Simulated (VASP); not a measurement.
Crystal: CSO.

```
C S O
1.0
     3.29399    1.90179    2.02352
    -3.29399    1.90179    2.02352
     0.00000   -3.80357    2.02352
C S O
1 1 1
Direct
  0.79770 0.79770 0.79770
  0.54100 0.54100 0.54100
  0.99149 0.99149 0.99149
```

The cell comes from a database or a generator and needn't be the stable form of this composition.

```yaml
Program: VASP 6.6.1
Task: relaxation of cell and atoms
Functional: PBEsol
Dispersion: D3(BJ)
Potentials_or_basis: VASP PAW PBE potentials, release 64 (C, S, O)
Cutoff: 600 eV
k_mesh: 9 × 9 × 9
Occupations: gaussian, width 0.02 eV
Spin: no spin polarisation
```

At the start: pressure -1.0 GPa; volume 25.35 Å³/atom.

Where does the relaxation end?

Over 39 steps the energy falls by 18.7 meV/atom and the volume is 19.49 Å³/atom (-23.1 %); space group R3m (No. 160, to 0.05 Å).

The path:
```
step  energy change (eV)  largest force (eV/Å)  pressure (GPa)  volume (Å³)
   1              0.0000                0.2177           -0.99        76.06
   2              0.0449                3.1530            3.05        74.34
   3             -0.0012                0.2040           -0.47        75.81
   4             -0.0034                0.6638           -0.22        74.65
   5             -0.0035                0.5228           -0.27        74.85
   6             -0.0044                0.5217           -0.26        74.62
   7             -0.0073                0.5145           -0.22        73.92
   8             -0.0129                0.5026           -0.13        72.54
   9             -0.0234                0.5700            0.09        69.82
  10             -0.0400                0.7210            0.74        64.59
  11             -0.0353                1.0704            3.24        54.91
  12             -0.0452                0.9160            1.72        60.29
  13             -0.0495                0.7329            1.36        59.70
  14             -0.0555                0.2693            0.29        57.94
  15             -0.0556                0.2704            0.19        57.77
  16             -0.0558                0.1426            0.21        57.82
  17             -0.0560                0.0795            0.24        57.89
  18             -0.0560                0.0381            0.14        57.92
  19             -0.0560                0.0365            0.01        57.96
  20             -0.0560                0.0251            0.04        57.95
  21             -0.0560                0.0202            0.05        57.95
  22             -0.0561                0.0400            0.03        57.97
  23             -0.0561                0.0329            0.03        57.97
  24             -0.0561                0.0301            0.05        57.97
  25             -0.0561                0.0233            0.06        57.98
  26             -0.0561                0.0207            0.10        58.01
  27             -0.0561                0.0173            0.10        58.02
  28             -0.0561                0.0093            0.08        58.05
  29             -0.0561                0.0363            0.06        58.12
  30             -0.0561                0.1037            0.01        58.26
  31             -0.0561                0.0644            0.03        58.18
  32             -0.0561                0.0580            0.03        58.19
  33             -0.0561                0.0414           -0.01        58.24
  34             -0.0562                0.0414           -0.07        58.33
  35             -0.0562                0.0306           -0.05        58.37
  36             -0.0562                0.0281           -0.01        58.46
  37             -0.0562                0.0042            0.01        58.47
  38             -0.0562                0.0041            0.01        58.47
  39             -0.0562                0.0013            0.01        58.47
```

Final structure:
```
C S O
1.0
     2.97152    1.71561    1.91152
    -2.97152    1.71561    1.91152
     0.00000   -3.43122    1.91152
C S O
1 1 1
Direct
  0.79881 0.79881 0.79881
  0.52780 0.52780 0.52780
  0.00359 0.00359 0.00359
```

Caveat: the standard files for N, O and F lose accuracy on very short bonds; the volume moved by over 15 % at a fixed basis, so the end points are rough; the PAW data sets were made with another functional, which shifts forces and pressure a little.

The PBEsol+D3(BJ) cell relaxation behind this (3 atoms in its input) took 12 min of wall time on one MPI rank of Intel Xeon 6975P-C (Granite Rapids). Launch command: `mpirun -np 1 vasp_std > vasp.out`. The host was shared with other jobs.
